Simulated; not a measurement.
**Structures of Nb3Sn: which is lowest?**

Plane-wave DFT with scalar-relativistic PAW potentials, cutoff 500 eV, Γ-centred meshes chosen by cell and gap, Gaussian smearing with energies taken to zero width. Every cell was relaxed (cell and atoms) in a run of its own, within the symmetry of its start. Functional: r2SCAN.

Relaxed structures (starts from databases or built by putting these elements on another compound's sites):
A. Fm-3m, 4 atoms in the computed cell, a = 6.687 Å; sites (symmetry × multiplicity) Nb -43m × 8 + m-3m × 4, Sn m-3m × 4; start: built
B. Pm-3n, 8 atoms in the computed cell, a = 5.304 Å; sites (symmetry × multiplicity) Nb -4m.2 × 6, Sn m-3. × 2; start: database
C. Pm-3m, 4 atoms in the computed cell, a = 4.214 Å; sites (symmetry × multiplicity) Nb 4/mm.m × 3, Sn m-3m × 1; start: built

**Question.** Rank them by energy. Could pressure change the order?

**Answer.**
| structure | group | E − E(lowest) (meV/atom) | V (Å³/atom) | gap on mesh (eV) |
| --- | --- | --- | --- | --- |
| B | Pm-3n | 0.0 | 18.65 | 0.00 |
| C | Pm-3m | 93 | 18.70 | 0.00 |
| A | Fm-3m | 188 | 18.69 | 0.00 |

B is lowest, 93 meV/atom under C. The two lowest differ in volume by under 3 %, too little for a first-order estimate of what pressure does to that pair (other pairs aren't weighed here); with rigid cells even 3 % in favour of the higher one would need about 27 GPa. Other structures may lie lower than all of these, and vibrations aren't counted.

Time and hardware: 3 timed runs behind this (r2SCAN cell relaxation; inputs of 4 to 8 atoms) took 92 s to 4.1 min of wall time each, on one thread of Arm Neoverse V2. Launch command: `dft run input.yaml --threads 1 --pin off --max-ram 3072MiB --backend cpu --events-out ev --progress --plain --runs-dir out`. The hosts were shared, and the program was a development build.
